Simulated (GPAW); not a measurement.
## TmCd in GPAW: convergence with smearing width (eV)

The system is TmCd.

```
Tm Cd
1.0
     3.64500    0.00000    0.00000
     0.00000    3.64500    0.00000
     0.00000    0.00000    3.64500
Tm Cd
1 1
Cartesian
  1.8225 1.8225 1.8225
  0.0000 0.0000 0.0000
```

| Item | Value |
| --- | --- |
| Program | GPAW 26.7.0 |
| Task | convergence study |
| Functional | LDA |
| Potentials or basis | the program's PAW data sets (release 1.2.1) made for this functional |
| Cutoff | 800 eV |
| Basis | pw |
| k mesh | 6 × 6 × 6 |
| Occupations | marzari-vanderbilt, width 0.5 eV |
| Spin | collinear spin, ferromagnetic start |
| Starting moments | [2.0, 0.0] μB |

These are the settings of the first run; the series varies smearing width (eV), with any setting tied to it.

Hardware: 1 thread of Intel(R) Xeon(R) Platinum 8488C (Sapphire Rapids), on a shared host.

| smearing width (eV) | energy less the tightest run, at zero smearing (meV/atom) | pressure (GPa) | largest site moment (μB) | SCF cycles | CPU time (s) | peak memory (GiB) |
| --- | --- | --- | --- | --- | --- | --- |
| 0.5 | -27.48 | -0.26 | 1.39 | 19 | 68 | 0.24 |
| 0.3 | -6.96 | -0.34 | 1.26 | 21 | 74 | 0.24 |
| 0.2 | 2.14 | -0.38 | 1.23 | 21 | 71 | 0.24 |
| 0.15 | 5.24 | -0.41 | 1.22 | 22 | 76 | 0.24 |
| 0.1 | 6.11 | -0.47 | 1.20 | 22 | 73 | 0.24 |
| 0.05 | 2.72 | -0.54 | 1.20 | 24 | 83 | 0.24 |
| 0.025 | 0.29 | -0.51 | 1.20 | 23 | 82 | 0.24 |
| 0.01 | 0.00 | -0.51 | 1.19 | 33 | 120 | 0.24 |

Against the tightest run, the energy stays within 1 meV/atom from 0.025 on; the pressure stays within 0.1 GPa from 0.1 on; the largest site moment stays within 0.02 μB from 0.1 on. Narrower smearing needs a denser k mesh, so at a fixed mesh the narrowest width isn't the most accurate. The tightest run that finished is the yardstick and may itself not be fully converged.

Caveat, for the tightest run too: one-centre terms of the f shell are cut off; the magnetic or orbital state may not be the lowest; this smearing can pin the Fermi level at a band edge. The state reached can hang on the start; a lower one may exist.
